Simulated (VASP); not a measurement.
# Re2C (P6_3/mmc) in VASP: further runs, part 2 of 2

VASP 6.6.1. The steps go on from the part before.

### Step 3. Band structure, PW91

File INCAR:

```
PREC = Accurate
ENCUT = 520
EDIFF = 1E-7
ISMEAR = -1
SIGMA = 0.05
LREAL = F
LASPH = T
NELM = 80
ALGO = Normal
ISIF = 2
LWAVE = F
LCHARG = F
LMAXMIX = 4
GGA = 91
```

File KPOINTS:

```
regular mesh
0
Gamma
  11 11 3
```

File POSCAR:

```
Re2C
1.0
    2.8557741595      0.0000000000      0.0000000000
   -1.4278870797      2.4731729696      0.0000000000
    0.0000000000      0.0000000000      9.8628597200
Re C
4 2
Direct
    0.3333333333      0.6666666667      0.8916501900
    0.6666666667      0.3333333333      0.3916501900
    0.6666666667      0.3333333333      0.1083498100
    0.3333333333      0.6666666667      0.6083498100
    0.6666666667      0.3333333333      0.7500000000
    0.3333333333      0.6666666667      0.2500000000
```

File KPOINTS_OPT:

```
path GMKGALHA,LM,KH
10
line-mode
reciprocal
 0.0000000000  0.0000000000  0.0000000000  G
 0.5000000000  0.0000000000  0.0000000000  M

 0.5000000000  0.0000000000  0.0000000000  M
 0.3333333333  0.3333333333  0.0000000000  K

 0.3333333333  0.3333333333  0.0000000000  K
 0.0000000000  0.0000000000  0.0000000000  G

 0.0000000000  0.0000000000  0.0000000000  G
 0.0000000000  0.0000000000  0.5000000000  A

 0.0000000000  0.0000000000  0.5000000000  A
 0.5000000000  0.0000000000  0.5000000000  L

 0.5000000000  0.0000000000  0.5000000000  L
 0.3333333333  0.3333333333  0.5000000000  H

 0.3333333333  0.3333333333  0.5000000000  H
 0.0000000000  0.0000000000  0.5000000000  A

 0.5000000000  0.0000000000  0.5000000000  L
 0.5000000000  0.0000000000  0.0000000000  M

 0.3333333333  0.3333333333  0.0000000000  K
 0.3333333333  0.3333333333  0.5000000000  H
```

Potentials or basis: VASP PAW PBE potentials, release 64 (Re, C).

Command:

```
cat potpaw_PBE.64/Re/POTCAR potpaw_PBE.64/C/POTCAR > POTCAR
mpirun -np 1 vasp_std > vasp.out
```

OUTCAR:

```text
PREC = Accurate
   ENCUT = 520
   EDIFF = 1E-7
   ISMEAR = -1
   LREAL = F
   LASPH = T
   NELM = 80
   ISIF = 2
   GGA = 91

 ion  position               nearest neighbor table
   1  0.333  0.667  0.892-   5 2.16   5 2.16   5 2.16   3 2.70   3 2.70   3 2.70   4 2.79
   2  0.667  0.333  0.392-   6 2.16   6 2.16   6 2.16   4 2.70   4 2.70   4 2.70   3 2.79
   3  0.667  0.333  0.108-   6 2.16   6 2.16   6 2.16   1 2.70   1 2.70   1 2.70   2 2.79
   4  0.333  0.667  0.608-   5 2.16   5 2.16   5 2.16   2 2.70   2 2.70   2 2.70   1 2.79
   5  0.667  0.333  0.750-   1 2.16   4 2.16   1 2.16   4 2.16   1 2.16   4 2.16
[... 812 lines left out ...]
  Total        2.7849341      2.7849341      3.3565243      0.0000000      0.0000000     -0.0000000
  in kB       64.0537104     64.0537104     77.2003328      0.0000000      0.0000000     -0.0000000
  external PRESSURE =      68.4359179 kB  Pullay stress =       0.0000000 kB

 VOLUME and BASIS-vectors are now :
 -----------------------------------------------------------------------------
  energy-cutoff  :      520.00
  volume of cell :       69.66
      direct lattice vectors                 reciprocal lattice vectors
     2.855774160  0.000000000  0.000000000     0.350167746  0.202169442  0.000000000
    -1.427887080  2.473172970  0.000000000     0.000000000  0.404338885  0.000000000
     0.000000000  0.000000000  9.862859720     0.000000000  0.000000000  0.101390472

 POSITION                                       TOTAL-FORCE (eV/Angst)
 -----------------------------------------------------------------------------------
     -0.00000      1.64878      8.79422         0.000000     -0.000000      0.128057
      1.42789      0.82439      3.86279        -0.000000      0.000000      0.128057
      1.42789      0.82439      1.06864        -0.000000      0.000000     -0.128057
     -0.00000      1.64878      6.00007         0.000000     -0.000000     -0.128057
      1.42789      0.82439      7.39714        -0.000000      0.000000     -0.000000
     -0.00000      1.64878      2.46571         0.000000     -0.000000     -0.000000
 -----------------------------------------------------------------------------------
    total drift:                               -0.000000      0.000000     -0.000000

  FREE ENERGIE OF THE ION-ELECTRON SYSTEM (eV)
  ---------------------------------------------------
  free  energy   TOTEN  =       -67.9195414729 eV

  energy  without entropy=      -67.9060004725  energy(sigma->0) =      -67.91277097
```

It took 4.7 min on 1 thread of Intel Xeon Platinum 8259CL at 2.50GHz (Skylake/Cascade Lake), shared host; peak memory 0.23 GiB.

Results:

| Item | Value |
| --- | --- |
| Free energy | -67.9195 eV |
| Pressure | 6.8 GPa |
| Largest force | 0.128 eV/Å |
| Band gap along the path | none (metal or under the smearing width) |

Forces on the atoms (eV/Å):
```
Re   0.000  0.000  0.128
Re   0.000  0.000  0.128
Re   0.000  0.000 -0.128
Re   0.000  0.000 -0.128
C    0.000  0.000  0.000
C    0.000  0.000  0.000
```

Stress tensor (GPa, compression positive):
```
6.41 0.00 0.00
0.00 6.41 0.00
0.00 0.00 7.72
```

Levels at the corners of the path, in eV from the Fermi level:
| point | band 15 | band 16 | band 17 | band 18 | band 19 | band 20 | band 21 | band 22 |
| --- | --- | --- | --- | --- | --- | --- | --- | --- |
| Γ | -2.06 | -1.94 | -1.94 | -1.86 | 0.31 | 0.31 | 0.34 | 0.47 |
| M | -1.49 | -1.02 | -0.20 | 1.73 | 1.96 | 2.65 | 2.93 | 3.17 |
| M | -1.49 | -1.02 | -0.20 | 1.73 | 1.96 | 2.65 | 2.93 | 3.16 |
| K | -2.05 | -1.32 | -0.91 | 1.19 | 1.60 | 1.60 | 2.15 | 2.67 |
| K | -2.05 | -1.32 | -0.91 | 1.19 | 1.60 | 1.60 | 2.15 | 2.67 |
| Γ | -2.06 | -1.94 | -1.94 | -1.86 | 0.31 | 0.31 | 0.32 | 0.47 |
| Γ | -2.06 | -1.94 | -1.94 | -1.86 | 0.31 | 0.31 | 0.31 | 0.47 |
| A | -2.17 | -2.17 | -1.16 | -1.16 | -1.16 | -1.16 | 0.94 | 0.94 |
| A | -2.17 | -2.17 | -1.16 | -1.16 | -1.16 | -1.16 | 0.94 | 0.94 |
| L | -0.71 | -0.71 | -0.22 | -0.22 | 2.51 | 2.51 | 3.04 | 3.06 |
| L | -0.71 | -0.71 | -0.22 | -0.22 | 2.51 | 2.51 | 3.04 | 3.05 |
| H | -1.64 | -1.64 | -0.40 | -0.40 | 1.65 | 1.65 | 2.54 | 2.54 |
| H | -1.64 | -1.64 | -0.40 | -0.40 | 1.65 | 1.65 | 2.54 | 2.54 |
| A | -2.17 | -2.17 | -1.16 | -1.16 | -1.16 | -1.16 | 0.94 | 0.94 |
| L | -0.71 | -0.71 | -0.22 | -0.22 | 2.51 | 2.51 | 3.04 | 3.05 |
| M | -1.49 | -1.02 | -0.20 | 1.73 | 1.96 | 2.65 | 2.94 | 3.17 |
| K | -2.05 | -1.32 | -0.91 | 1.19 | 1.60 | 1.60 | 2.15 | 2.67 |
| H | -1.64 | -1.64 | -0.40 | -0.40 | 1.65 | 1.65 | 2.54 | 2.54 |

Caveat: the PAW data sets were made with another functional, which shifts forces and pressure a little; spin-orbit coupling is left out, which moves the levels of the heavy elements.
